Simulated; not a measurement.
GdIn: pressure and energy less free atoms against volume scale

Results calculated with an electronic-structure code, not measured. Periodic Kohn-Sham DFT of a crystal at fixed atoms, scaled to volume_scale times the given cell; pressure positive in compression, energy less spherical unpolarised free atoms, largest_vzz the field gradient of largest size among the nuclei.

The cell before it is scaled or strained (space group Pm-3m, No. 221):
```
CELL_PARAMETERS angstrom
3.79970 0.00000 0.00000
0.00000 3.79970 0.00000
0.00000 0.00000 3.79970
ATOMIC_POSITIONS crystal
Gd 0.00000 0.00000 0.00000
In 0.50000 0.50000 0.50000
```

Settings of every row: method all-electron LAPW; functional PBEsol; relativity scalar; k mesh 9x9x9; filling fermi-dirac; smearing width 0.05 eV; basis error target 1 meV/atom; nucleus gaussian.

Atom:
| element | start moment (bohr magneton) |
| --- | --- |
| Gd | 7 |
| In | 0 |

Limits: no spin-orbit coupling on heavy atoms; open f shell, the state may not be the lowest; the cell comes from a prototype or a list of computed structures and needn't be the stable phase; with one magnetic atom in the cell only parallel moments are possible.

| row | volume scale | V (Å³/atom) | pressure (GPa) | energy less free atoms (eV/atom) | cell moment (bohr magneton) |
| --- | --- | --- | --- | --- | --- |
| 1 | 0.9405 | 25.797 | ? | ? | ? |
| 2 | 0.97 | 26.607 | -0.769 | -9.2475 | 7.2 |
| 3 | 1 | 27.429 | -2.359 | -9.2393 | 7.203 |
| 4 | 1.03 | 28.252 | -3.697 | -9.2237 | 7.203 |
| 5 | 1.06 | 29.075 | -4.811 | -9.2017 | 7.204 |

Question: what pressure and energy less free atoms should row 1 give?

Worked fit of pressure. Take u = (V_r/V)^(2/3) − 1 with V_r = 27.84 Å³ an atom, which is twice the finite (Eulerian) strain; such expansions in the strain, on which the Birch-Murnaghan equation of state is built, carry the rest volume and the bulk modulus. The shown rows have u = 0.03066, 0.00996, -0.00975, -0.02852. Least squares give pressure = −3.0566 + 67.828 × u + 221.33 × u² GPa; a straight line predicts inner rows, each left out in turn, worse (root mean square 0.12 against 0.00022 GPa). All shown rows lie on it to the printed digit. The withheld row has u = 0.05212, so the fit gives −3.0566 + 67.828 × (0.05212) + 221.33 × (0.05212)² = 1.080 GPa.

The calculation gave 1.061 GPa. The fit lies 0.019 GPa (1.8 % of the value, 0.32 % of the column's range) above it; its largest miss of a shown row is 0.000 GPa. This row lies beyond the range of the fit.

Worked fit of energy less free atoms. Take u = (V_r/V)^(2/3) − 1 with V_r = 27.84 Å³ an atom, which is twice the finite (Eulerian) strain; such expansions in the strain, on which the Birch-Murnaghan equation of state is built, carry the rest volume and the bulk modulus. The shown rows have u = 0.03066, 0.00996, -0.00975, -0.02852. Least squares give energy less free atoms = −9.23237 − 0.7948 × u + 9.834 × u² eV/atom; a straight line predicts inner rows, each left out in turn, worse (root mean square 0.0055 against 2.8e-05 eV/atom). All shown rows lie on it to the printed digit. The withheld row has u = 0.05212, so the fit gives −9.23237 − 0.7948 × (0.05212) + 9.834 × (0.05212)² = -9.2471 eV/atom.

The calculation gave -9.2469 eV/atom. The fit lies 0.0002 eV/atom (0.44 % of the column's range) below it; its largest miss of a shown row is 0.0000 eV/atom. This row lies beyond the range of the fit.

The other values of row 1: cell moment 7.19 bohr magneton.

Cost: 5 timed runs behind this (inputs of 2 atoms) needed 34 to 51 s of wall time each (median 40 s), on one thread (processor not recorded). The program was a development build.
